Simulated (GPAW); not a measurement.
# CuO (P-1) in GPAW: single point with r2SCAN

Aim: the single point of CuO with r2SCAN.

Everything below comes from runs of GPAW 26.7.0. Logs are shortened: lines on timing, memory, paths and dates and some standing lists are left out, and cuts for length are marked. The log counts tension as positive stress, the text compression.

## Step 1: The crystal as given

The typed cell holds 4 atoms: a = 2.880 Å, b = 2.880 Å, c = 5.176 Å, α = 89.81°, β = 89.81°, γ = 89.22°.

The cell comes from a database or a generator and needn't be the stable form of this composition.

## Step 2: Single point, r2SCAN

Input file run.py:

```python
from ase.dft.bandgap import bandgap
from ase.io import read, write
from ase.units import GPa
from gpaw import GPAW, PW

atoms = read('CuO.cif')

calc = GPAW(mode=PW(550),
            xc='MGGA_X_R2SCAN+MGGA_C_R2SCAN',
            kpts={'size': (7, 7, 4), 'gamma': True},
            occupations={'name': 'fermi-dirac', 'width': 0.05},
            nbands=33,
            maxiter=120,
            txt='gpaw.txt')
atoms.calc = calc
energy = atoms.get_potential_energy()
forces = atoms.get_forces()
stress = atoms.get_stress()
calc.write('gs.gpw')
write('result.traj', atoms)
print(f'Energy: {energy:.6f} eV')
print('Forces (eV/A):')
print(forces.round(4))
print('Stress (GPa):', (stress / GPa).round(3))
print('Fermi level:', round(calc.get_fermi_level(), 4), 'eV')
print(f'Gap: {bandgap(calc)[0]:.4f} eV, direct: {bandgap(calc, direct=True)[0]:.4f} eV')
```

Input file CuO.cif:

```cif
data_CuO
_cell_length_a 2.87950096
_cell_length_b 2.87954458
_cell_length_c 5.17639749
_cell_angle_alpha 89.80651162
_cell_angle_beta 89.80634916
_cell_angle_gamma 89.22252538
_space_group_name_H-M_alt 'P1'
_space_group_name_Hall 'P 1'
_space_group_IT_number 1
loop_
_space_group_symop_operation_xyz
'x,y,z'
loop_
_atom_site_label
_atom_site_type_symbol
_atom_site_symmetry_multiplicity
_atom_site_Wyckoff_symbol
_atom_site_fract_x
_atom_site_fract_y
_atom_site_fract_z
_atom_site_occupancy
Cu1 Cu 1 a 0.0000000000 0.5000000000 0.0000000000 1
Cu2 Cu 1 a 0.5000000000 0.0000000000 0.5000000000 1
O1 O 1 a 0.9984239700 0.0016717800 0.7498871000 1
O2 O 1 a 0.0015760300 0.9983282200 0.2501129000 1
```

Potentials or basis: GPAW PAW data sets (gpaw-data 1.2.1), pw.

Run with:

```
OMP_NUM_THREADS=1 python run.py
```

gpaw.txt:

```text
__  _  _
 | _ |_)|_||  |
 |__||  | ||/\| - 26.7.0

Input parameters:
  mode=PW(ecut=550.0),
  kpts=MonkhorstPack(size=(7, 7, 4), gamma=True),
  maxiter=120,
  nbands=33,
  occupations=Occupations(name='fermi-dirac', width=0.05),
  xc=XC(name='MGGA_X_R2SCAN+MGGA_C_R2SCAN')

Diagonalizing LCAO Hamiltonian
Converting LCAO to pw mode

              O

         O Cu

        Cu

Atoms  # Å, Bohr magnetons
|   | symbol |        x |        y |        z |    initial magnetic moments |
|---|--------|----------|----------|----------|-----------------------------|
| 0 |     Cu | 0.019536 | 1.439640 | 0.000000 | ( 0.0000,  0.0000,  0.0000) |
| 1 |     Cu | 1.448498 | 0.008622 | 2.588170 | ( 0.0000,  0.0000,  0.0000) |
| 2 |      O | 2.888148 | 0.017745 | 3.881670 | ( 0.0000,  0.0000,  0.0000) |
| 3 |      O | 0.047921 | 2.878779 | 1.294669 | ( 0.0000,  0.0000,  0.0000) |

Unit cell  # Å
| periodic |        x |        y |        z |  lengths |    angles |
|----------|----------|----------|----------|----------|-----------|
|      yes | 2.879501 | 0.000000 | 0.000000 | 2.879501 | 89.806512 |
|      yes | 0.039073 | 2.879279 | 0.000000 | 2.879545 | 89.806349 |
|      yes | 0.017495 | 0.017245 | 5.176339 | 5.176397 | 89.222525 |

Number of symmetries: 2
Symmetry operations  # r_c * U_cc + t_c -> r_c
|   | kind |            matrix            |
|---|------|------------------------------|
| 0 |  E   |  1, 0, 0,  0, 1, 0,  0, 0, 1 |
| 1 |  i   | -1, 0, 0,  0,-1, 0,  0, 0,-1 |

BZ-sampling:
  Number of BZ points: 196
  Number of IBZ points: 99

  Monkhorst-Pack size: [7, 7, 4]
  Monkhorst-Pack shift: [0.0, 0.0, 0.125]

K-points  # in reciprocal-cell coordinates
|     |                                coordinates |     weight |
|-----|--------------------------------------------|------------|
|   0 | (  0.00000000,   0.00000000,   0.00000000) | 0.00510204 |
|   1 | (  0.00000000,   0.00000000,   0.25000000) | 0.01020408 |
|   2 | (  0.00000000,   0.00000000,   0.50000000) | 0.00510204 |
|   3 | (  0.00000000,   0.14285714,  -0.25000000) | 0.01020408 |
|   4 | (  0.00000000,   0.14285714,   0.00000000) | 0.01020408 |
|   5 | (  0.00000000,   0.14285714,   0.25000000) | 0.01020408 |
|   6 | (  0.00000000,   0.14285714,   0.50000000) | 0.01020408 |
|   7 | (  0.00000000,   0.28571429,  -0.25000000) | 0.01020408 |
|   8 | (  0.00000000,   0.28571429,   0.00000000) | 0.01020408 |
|   9 | (  0.00000000,   0.28571429,   0.25000000) | 0.01020408 |
| ... |                                            |            |
|  98 | (  0.42857143,   0.42857143,   0.50000000) | 0.01020408 |

Plane wave coefficients: 1283
Cutoff: 550.0 eV

Spin-components: 1 (collinear spins)
Bands:           33
Projectors:      22
Spin-degeneracy: 2
Datatype:        complex128

Parallelization:
  kpt:    1
  domain: 1
  band:   1

Density:
  Valence electrons: 34.0
  Components: 1
  Grid points: [16 16 28]
  Charge: 0.0  # |e|

Potential:
  Grid points: [16 16 28]

species:
  Cu:
    name:    Copper
    Z:       29.0
    valence: 11
    core:    18
    charge:  0.0  # [|e|]
    compensation charges:
      type: gauss
      rc: 0.33  # [Å]
      lmax: 2
    cutoffs:
      filter: 2.06  # [Å]
      core: 2.43  # [Å]
    projectors
    | kind |    occ | energy [eV] | rcut [Å] |
    |------|--------|-------------|----------|
    |   4s |  1.000 |      -4.609 |    1.164 |
    |   4p |  0.000 |      -0.698 |    1.164 |
    |   3d | 10.000 |      -5.039 |    1.058 |
    |    s |        |      22.603 |    1.164 |
    |    p |        |      26.513 |    1.164 |
    |    d |        |      22.172 |    1.058 |

    Using partial waves for Cu as LCAO basis

  O:
    name:    Oxygen
    Z:       8.0
    valence: 6
    core:    2
    charge:  0.0  # [|e|]
    compensation charges:
      type: gauss
      rc: 0.21  # [Å]
      lmax: 2
    cutoffs:
      filter: 1.17  # [Å]
      core: 0.83  # [Å]
    projectors
    | kind |    occ | energy [eV] | rcut [Å] |
    |------|--------|-------------|----------|
    |   2s |  2.000 |     -23.961 |    0.688 |
    |   2p |  4.000 |      -9.029 |    0.598 |
    |    s |        |       3.251 |    0.688 |
    |    p |        |      18.182 |    0.598 |
    |    d |        |       0.000 |    0.619 |

    Using partial waves for O as LCAO basis

Reference energy: -94124.608285  # eV

eigensolver:
  PPCG
  Converge bands: occupied
  niter=2

density mixing:
  MSR1-Mixer
  Pratt-step length: 0.05
  Maximum mixing coefficient: 0.75
  Old densities: 10
  SVD Regularization: 0.005
  Good broyden scale: 1.0
  Trust region scale: 1.0
  Backstep threshold: 4.0
  History deletion threshold: 6.0
  Fourier metric: weight=20.0, sigma=0.015

occupation numbers:
  Fermi-Dirac:
    width: 0.0500  # eV

poisson solver:
  ecut: 4400.0  # eV

xc functional:
  name: MGGA_X_R2SCAN+MGGA_C_R2SCAN with 2 nearest neighbor stencil

convergence criteria:
- Maximum [total energy] change in last 3 cyles: 0.0005 eV / valence electron
- Maximum integral of absolute [dens]ity change: 0.0001 electrons / valence electron
- Maximum integral of absolute [eigenst]ate change: 4e-08 eV^2 / valence electron
maximum number of iterations: 120

SCF iterations
|iter     | |      energy | eigst |  dens |
|---------|-|-------------|-------|-------|
|iter:   1| |  -45.702001 | -0.04 |       |
|iter:   2| |  -37.091592 | -1.07 | -0.89 |
|iter:   3| |  -34.267692 | -1.56 | -0.98 |
|iter:   4| |  -34.236772 | -2.46 | -1.43 |
|iter:   5| |  -34.272789 | -3.23 | -1.59 |
|iter:   6| |  -34.256143 | -3.03 | -1.62 |
|iter:   7| |  -34.261002c| -3.40 | -2.06 |
|iter:   8| |  -34.261457c| -4.78 | -2.82 |
|iter:   9| |  -34.261675c| -4.92 | -3.08 |
|iter:  10| |  -34.261670c| -7.25 | -3.80 |
|iter:  11| |  -34.261668c| -7.95c| -4.23c|

Converged in 11 steps
Energy contributions relative to reference atoms: (reference = -94124.608285)

Energy contributions:
  Kinetic:          14.403410
  Coulomb:         -17.376533
  Zero:              0.214954
  External:          0.000000
  Xc:              -31.497044
  Entropy:          -0.012910
  Spinorbit:         0.000000
  ----------------------------
  Free energy:     -34.268122
  Extrapolated:    -34.261668

dipole moment: (-6.341608, -6.256829, -11.180345)  # |e|*Ang

Fermi level: 5.904
Eigenvalues  # (at kpt = [0.000, 0.000, 0.000])
| band index |      eig [eV] | occ [0-2] |
|------------|---------------|-----------|
|          0 |       -15.321 |     2.000 |
|        ... |               |           |
|          8 |         2.258 |     2.000 |
|          9 |         2.490 |     2.000 |
|         10 |         2.910 |     2.000 |
|         11 |         3.212 |     2.000 |
|         12 |         3.223 |     2.000 |
|         13 |         3.229 |     2.000 |
[... 8 lines left out ...]
|         22 |        21.360 |     0.000 |
|         23 |        21.381 |     0.000 |
|        ... |               |           |
|         32 |        32.147 |     0.000 |

No gap
No difference between direct/indirect transitions

Forces  # eV/Ang
|        x |        y |        z |
|----------|----------|----------|
|  0.00000 |  0.00000 |  0.00000 |  # Cu   0
|  0.00000 |  0.00000 |  0.00000 |  # Cu   1
|  0.00396 | -0.00570 |  0.00896 |  # O    2
| -0.00396 |  0.00570 | -0.00896 |  # O    3

Stress tensor  # eV/Ang^3
|         x |         y |         z |
|-----------|-----------|-----------|
|  0.035327 |  0.000190 | -0.000049 |
|  0.000190 |  0.035498 | -0.000155 |
| -0.000049 | -0.000155 |  0.043086 |

# Writing to gs.gpw (mode='')
```

It took 3.7 min on 1 thread of AMD EPYC 7R43 (Zen 3), shared host; peak memory 0.32 GiB.

The run converged, but some of its settings lie outside the range that counts as converged, so its numbers aren't taken as properties of the crystal.

What came out:

| Quantity | Value |
| --- | --- |
| Free energy | -34.2681 eV |
| Pressure | -6.1 GPa |
| Largest force | 0.011 eV/Å |
| Band gap on the k mesh | none (metal or under the smearing width) |

Caveat: with this Cu data set, volumes or pressures lay over 1.5 % or 2 GPa off other programs in two to four cells of ten; the cutoff is short for stress and forces, so pressures can be off by a GPa or more; the PAW data sets were made with another functional, which shifts forces and pressure a little; the run has no spin polarisation; semilocal functionals often make such compounds metallic where correlation or magnetic order opens a gap, which also shifts bond lengths.
